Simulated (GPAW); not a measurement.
The system is Ta2CN.

```
Ta N C
1.0
     3.14677    0.00000    0.00000
     0.00000    3.14677    0.00000
     0.00000    0.00000    4.45770
Ta N C
2 1 1
Direct
  0.50000 0.50000 0.50000
  0.00000 0.00000 0.00000
  0.50000 0.50000 0.00000
  0.00000 0.00000 0.50000
```

The cell comes from a database or a generator and needn't be the stable form of this composition.

Base run:

* Program: GPAW 26.7.0
* Functional: PBEsol
* Potentials or basis: PAW data sets generated in the run's folder for this functional
* Cutoff: 800 eV
* Basis: pw
* k mesh: 7 × 7 × 5
* Occupations: fermi-dirac, width 0.05 eV
* Spin: no spin polarisation
* Hubbard terms: Ta d U = 2 eV

Its results: pressure -5.0 GPa.

Task: After a change of settings the same cell gave: pressure 0.3 GPa. Which change was it?
A. hubbard terms from Ta d U = 2 eV to Ta d U = 6 eV
B. hubbard terms from Ta d U = 2 eV to Ta d U = 4 eV
C. hubbard terms from Ta d U = 2 eV to none
D. hubbard terms from Ta d U = 2 eV to none; band points from 60 to 100

Result: B.

Caveats: U without spin polarisation on a metal has little footing.

Not every run made on this cell is shown here.

Wall-clock times with 4 atoms in the input: PBEsol+U band structure (6 runs), 47 to 55 s each; PBEsol band structure (2 runs), 49 s to 2 min each; PBEsol single point, 87 s. They ran on one thread of AMD EPYC 9R45 (Zen 5) or Arm Neoverse V2. Each time covers all that its run computed. The hosts were shared, so the times are rough.
